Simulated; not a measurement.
# CrIr₃ (Pm-3m): the held moment from field and pressure

```xyz
4
Lattice="3.8141 0.0000 0.0000 0.0000 3.8141 0.0000 0.0000 0.0000 3.8141" Properties=species:S:1:pos:R:3 pbc="T T T"
Cr    0.0000    0.0000    0.0000
Ir    0.0000    1.9071    1.9071
Ir    1.9071    1.9071    0.0000
Ir    1.9071    0.0000    1.9071
```

The source of the geometry is a structure from the Materials Project; atoms and cell stay fixed.

Functional, mesh and filling: PBE, 9×9×9 k mesh, Fermi–Dirac smearing of 0.05 eV. PAW means the program on its default frozen-core files. Site moments are integrated in spheres about the atoms. Start moments (μB): Cr1 -3, Ir2 0.8, Ir3 0.8, Ir4 0.8.

The free run ends with 1.16 μB per cell. Further runs hold the cell's moment M by two Fermi levels; B is half their difference over μB, positive where the field raises M. Some of them:

```csv
M (μB/cell),B (T),ΔF over the free run (meV/cell),pressure (GPa)
0.38,-3805,93.7,0.3
1.05,-456,1.4,1.2
1.28,459,1.5,1.4
```

Question: Another run of the series gave B (T) = -2261, ΔF over the free run (meV/cell) = 21.9, pressure (GPa) = 0.9. Which moment was held?
A. 1.45
B. 1.74
C. 0.78

Answer: C. M (μB/cell) = 0.78.

Question: Another run of the series gave B (T) = 2625, ΔF over the free run (meV/cell) = 42.8, pressure (GPa) = 2.1. Which moment was held?
A. 0.78
B. 1.45
C. 1.74

Answer: C. M (μB/cell) = 1.74.

The whole series:

```csv
M (μB/cell),B (T),ΔF over the free run (meV/cell),pressure (GPa)
0.38,-3805,93.7,0.3
0.78,-2261,21.9,0.9
1.05,-456,1.4,1.2
1.28,459,1.5,1.4
1.45,1262,9.9,1.6
1.74,2625,42.8,2.1
```

The runs typed with the search for lower states off end where their start leads. Spin–orbit coupling is left out although heavy atoms are present. The magnetic state is the one that this cell and start allow. It needn't be the compound's measured order, which may need a larger cell or be absent.

Cost: 7 timed runs behind this (inputs of 4 atoms) took 6.9 to 21 s of wall time each (median 12 s), on 2 threads of Arm Neoverse V1. Launch command: `dft run input.yaml --threads 2 --pin off --max-ram 6144MiB --backend cpu --events-out ev --progress --plain --runs-dir out`. The hosts were shared, and the program was a development build.
